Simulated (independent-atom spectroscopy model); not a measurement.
Simulated ion backscattering from a thin film (Rutherford cross sections with L'Ecuyer screening, mean atomic weights, no energy loss or resonances); ideal resolution, and atoms about as light as the ion give no peak. Conditions: 2 MeV ⁴He ions, scattering angle 120°.

**Question.** Which composition gives this spectrum?

```
energy (keV)  relative intensity
        1179                10.8
        1612                62.0
        1704               100.0
```

In this model the signal per atom, relative to the largest, is 0.108 for the peak at 1179, 0.620 for the peak at 1612, 1.00 for the peak at 1704.

A. Na₂Fe₃As₃
B. Na₂Fe₃As
C. NaFeAs
D. Na₂Fe₂As₃

**Answer.** C. Assignments: 1179 Na, 1612 Fe, 1704 As. Intensity over signal per atom gives Na 10.8/0.108 ≈ 100, Fe 62.0/0.620 ≈ 100, As 100.0/1.00 ≈ 100, in the ratio 1 : 1 : 1.
